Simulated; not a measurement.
The system is CuCl.

```
Cu Cl
1.0
     3.91000    0.00000    0.00000
    -1.95500    3.38616    0.00000
     0.00000    0.00000    6.42000
Cu Cl
2 2
Direct
  0.66667 0.33333 0.50000
  0.33333 0.66667 0.00000
  0.66667 0.33333 0.88500
  0.33333 0.66667 0.38500
```

Below is the output of the program for this cell. Logs are shortened: lines on timing, memory, paths and dates and some standing lists are left out, and cuts for length are marked.

```text
Warning: output.stress: scf.convergence.dr2_threshold = 1e-7 eV (the SCF's general default) is looser than the 4e-10 eV advised for a printed stress (1e-10 eV for each atom of the cell: 4). What an SCF threshold leaves in a stress goes as its square root, and in the free energy as the threshold itself, and one threshold admits the most on a small cell: of the crystals measured, under no hybrid functional and no lock of the moments, on runs that ended without the residual-converged pass, on stresses that held no estimate of that error, the worst erred by over 100 MPa in a component at 1e-7 eV an atom and by under 5 at 1e-10. Set scf.convergence.dr2_threshold to 4e-10 eV or tighter. The threshold is an SCF's pass mark: one that does not reach it within its budget of iterations ends unconverged, or closes short of it on a stop that the run arms, and scf.convergence.dr2_threshold's page says what that costs each kind of run
Warning: output.stress: scf.exx.energy_threshold = 1e-6 eV is looser than the 4e-8 eV advised for a stress under a hybrid functional (1e-8 eV for each atom of the cell: 4). Every SCF of the exchange loop can meet its threshold on dr2 while the loop round them stops early: no threshold on dr2 bounds what that leaves in the stress. Set scf.exx.energy_threshold to 4e-8 eV or tighter. The threshold is the loop's pass mark: a loop that does not reach it within its budget of cycles ends unconverged, and scf.exx.energy_threshold's page has the law
GPUs: using 1 of 1 available (devices: 1).
Engine: dft, x86_64-unknown-linux-gnu
Pseudopotentials: kind: paw
Pseudopotential: Cu, paw, valence charge 19, recommended cutoff 420 eV (normal), Cu.paw
Pseudopotential: Cl, paw, valence charge 7, recommended cutoff 420 eV (normal), Cl.paw
Functional definition: unnamed
  parameter a_1 = 0.25
  parameter omega_1 = 0.4/angstrom
  exchange = pbe_x + (-a_1)*pbe_x_sr(omega_1) + a_1*exact_x_sr(omega_1)
  correlation = pbe_c
device memory: the entry about to start is reckoned to put 0.9 GiB on a device that reports 63.1 GiB free (of which the cap on the GPU budget leaves the run 18.0 GiB)
GPU FFT provider: cuFFT
GPU libraries: cuBLAS 13.8.2, cuFFT 12.4.0, cuSOLVER 12.3.4
Crystal: 4 atoms, lattice volume = 85.000 Å³
Basis set: ecut = 420 eV, 1689 PW (Γ), exchange–correlation on 54×54×90 points (8 copies of the dense FFT grid, shifted against one another)
Bands: 32, of which v1, the nominal top of the filled ones, is band 26 counted from 1 (25 counted from 0)
Symmetry: 12 space group operations
[... 68 lines left out ...]
--- Per-component energies (eV) ---
  E_band       = -1186.651953
  E_kinetic    = 923.604363
  E_local      = -12028.425943  (includes V_loc(G=0)·N_el)
  E_nonlocal   = 896.298215
  E_hartree    = 5313.497241
  E_xc         = -319.879208
  E_vxc        = -380.344849  (∫ρ·V_xc dr)
  E_exx        = -230.956595  (= α·E_x^exact, valence–valence)
  E_paw        = -4530.729058  (= ΣΔE_a)
  E_vpaw       = -762.875113  (= ΣTr[D̂ρ^β])
  E_aug_tail   = 0.000803  (compensation charges beyond the density's cutoff)
  E_ewald      = -5433.555249
  E_core_change = -0.667797  (= ΣΔE_core)
  E_smearing   = -0.000000  (= −TS)
  E_closure    = -0.000000  (closes the sum)
  Σ components = -15410.813228   (vs F -15410.813228, Δ=-1.82e-12)
--- Forces (eV/Å), atoms counted from 1 ---
  atom   1  Cu     0.00000000     0.00000000     0.07145657
  atom   2  Cu    -0.00000000     0.00000000     0.07145657
  atom   3  Cl     0.00000000    -0.00000000    -0.07145750
  atom   4  Cl     0.00000000     0.00000000    -0.07145750
  max |Σ_I F_I| component: 1.86e-6 eV/Å
--- Stress (GPa, compression-positive) ---
       -1.445097       0.000000      -0.000000
       -0.000000      -1.445097      -0.000000
       -0.000000      -0.000000      -2.259841
  P = ⅓ Tr σ = -1.7167 GPa (-17.167 kbar)
--- Band table (eV; the first three rows and the last of 8) ---
  k-point 0: bands = ["-110.0873", "-110.0871", "-65.9751", "-65.9751", "-65.9750", "-65.9750", "-65.9721", "-65.9721", "-11.9613", "-11.5788", "-0.3914", "0.8473", "0.8473", "0.8564", "0.8564", "1.0492", "3.8290", "3.8290", "3.9886", "3.9886", "4.0544", "5.0072", "5.0072", "5.2546", "5.4837", "5.4837", "7.3191", "9.5039", "13.3895", "13.5786", "13.5786", "13.7694"]
  k-point 1: bands = ["-110.0871", "-110.0871", "-65.9751", "-65.9751", "-65.9751", "-65.9751", "-65.9721", "-65.9721", "-11.7754", "-11.7754", "0.2502", "0.2502", "0.8476", "0.8476", "0.8476", "0.8476", "3.9205", "3.9205", "3.9205", "3.9205", "4.5711", "4.5711", "5.2349", "5.2349", "5.2349", "5.2349", "8.9366", "8.9366", "12.6182", "12.6182", "13.8314", "13.8314"]
  k-point 2: bands = ["-110.0872", "-110.0871", "-65.9751", "-65.9751", "-65.9751", "-65.9751", "-65.9721", "-65.9721", "-11.7854", "-11.4957", "-0.0677", "0.2396", "0.3586", "0.8299", "0.9221", "1.0694", "3.7121", "3.8335", "3.8989", "4.0140", "4.1229", "4.3898", "4.6546", "4.7704", "5.0655", "5.1860", "8.9123", "10.7491", "12.0411", "13.0254", "13.6892", "14.2457"]
  k-point 7: bands = ["-110.0871", "-110.0871", "-65.9751", "-65.9751", "-65.9750", "-65.9750", "-65.9721", "-65.9721", "-11.5043", "-11.5043", "-0.2724", "-0.2724", "0.5362", "0.5362", "1.0617", "1.0617", "3.8455", "3.8455", "3.9986", "3.9986", "4.1242", "4.1242", "4.3773", "4.3773", "4.6625", "4.6625", "10.8520", "10.8520", "12.3239", "12.3239", "13.1980", "13.1980"]
```

Problem. Write the input and the command behind it.

Solution. Single point with HSE06 form with a typed share of exact exchange, no spin polarisation. The files as run (others can give the same):

input
```
crystal:
  lattice:
    - [3.91, 0.0, 0.0]
    - [-1.955, 3.3861593288, 0.0]
    - [0.0, 0.0, 6.42]
  atoms:
    - { symbol: Cu, position: [0.6666666667, 0.3333333333, 0.5] }
    - { symbol: Cu, position: [0.3333333333, 0.6666666667, 0.0] }
    - { symbol: Cl, position: [0.6666666667, 0.3333333333, 0.885] }
    - { symbol: Cl, position: [0.3333333333, 0.6666666667, 0.385] }
hamiltonian:
  xc: { exchange: pbe, correlation: pbe, exx: { coeff: 0.25, omega: 0.4 } }
  pseudopotentials: { kind: paw }
kpoints:
  mp_grid: { grid: [4, 4, 2] }
scf:
  occupations: { method: fermi_dirac, width: 0.05 }
output:
  forces: true
  stress: true
  eigenvalues: true
```

Caveat: the k mesh is coarse (spacing up to 0.49 Å⁻¹), so the values aren't converged, least of all with exact exchange; the PAW data sets come from PBE, with cores solved anew for the run's functional, which leaves a small shift of forces and pressure; the thresholds are loose for stress.

A run of the calculation behind this (4 atoms in its input) took 10 s on 2 threads of Intel Xeon 6975P-C (Granite Rapids). The command was `dft run input.yaml --threads 2 --pin off --max-ram 5632MiB --backend cpu --events-out ev --progress --plain --runs-dir out`. The host was shared, so the time is rough. The program was a development build.
